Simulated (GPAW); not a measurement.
Runs of GPAW 26.7.0 on SnS2 (Berndtite-2T). Symmetry: P-3m1, No. 164, trigonal system. Conventional cell: a = 3.639 Å, b = 3.639 Å, c = 5.868 Å, α = 90.00°, β = 90.00°, γ = 120.00°. Sn (site symmetry -3m) is surrounded by 6 S at 2.56 Å. S (site symmetry 3m) has 3 Sn at 2.56 Å as nearest neighbours. 

```csv
task,level,potentials or basis,spin,cell,k mesh,cutoff (eV),smearing,band path,band points,spin axis theta (degrees),spin axis phi (degrees),soc after scf,gap on the mesh (eV),pressure (GPa),largest force (eV/Å)
band structure,WC,"PAW data sets generated in the run's folder for this functional, pw","SOC, no magnetisation",as given,6 × 6 × 3,600,fermi-dirac 0.05 eV,"GMKGALHA,LM,KH",100,0,0,second variation,1.33,1.1,(d)
relaxation of cell and atoms,PW91,"PAW data sets generated in the run's folder for this functional, pw",off,relaxed to 2 GPa,6 × 6 × 3,600,fermi-dirac 0.05 eV,-,-,-,-,-,(a),1.9,0.01
dielectric tensor,PBEsol,"PAW data sets generated in the run's folder for this functional, pw",off,as given,7 × 7 × 4,400,fermi-dirac 0.001 eV,-,-,-,-,-,1.37,-,-
band structure,vdW-DF-cx,"GPAW PAW data sets (gpaw-data 1.2.1), pw","SOC, no magnetisation",as given,6 × 6 × 3,600,fermi-dirac 0.05 eV,"GMKGALHA,LM,KH",60,90,45,second variation,1.39,-,0.30
one-shot levels of the hybrid HSE06,LDA,"the program's PAW data sets (release 1.2.1) made for this functional, pw",off,as given,5 × 5 × 3,500,fermi-dirac 0.05 eV,-,-,-,-,-,1.28,-1.2,0.07
relaxation of cell and atoms,BLYP+D4,"PAW data sets generated in the run's folder for this functional, pw",off,relaxed,6 × 6 × 3,600,fermi-dirac 0.05 eV,-,-,-,-,-,(b),0.0,-
band structure,C09-vdW,"GPAW PAW data sets (gpaw-data 1.2.1), pw","SOC, no magnetisation",as given,6 × 6 × 3,600,fermi-dirac 0.05 eV,"GMKGALHA,LM,KH",60,0,0,second variation,(c),-,0.30
```

Question: Fill in the values left out.

Answer: (a) 1.34; (b) 1.04; (c) 1.36; (d) 0.08.

Caveats: spin-orbit coupling is left out, which moves the levels of the heavy elements (some runs); an odd mesh through Γ misses points on the zone boundary, where band edges often lie (some runs); spin-orbit coupling was added after a scalar SCF, so levels and gaps hold it while energy, forces, pressure and moments don't (some runs); this program's spin-orbit splittings come out too wide for heavy elements (some runs); this functional lacks dispersion, which binds the layers, so the pressure and a relaxed spacing across them are unreliable (some runs); the real-space grid changes only in steps as the cell moves (some runs); the PAW data sets were made with another functional, which shifts forces and pressure a little (some runs).

A k mesh can miss the band edges, and rows without SOC leave out spin-orbit coupling on Sn.

Runs at the PBE level aren't shown here.

Time and hardware: 7 timed runs behind this (inputs of 3 atoms) took 25 s to 7.4 min of wall time each (median 83 s), on one thread of various AMD EPYC and Intel Xeon processors. For example: vdW-DF-cx band structure, 25 s; WC band structure, 38 s; C09-vdW band structure, 50 s; PW91 cell relaxation, 83 s; BLYP+D4 cell relaxation, 5.6 min. This isn't a like-for-like benchmark. The hosts were shared with other jobs, which can slow a run.
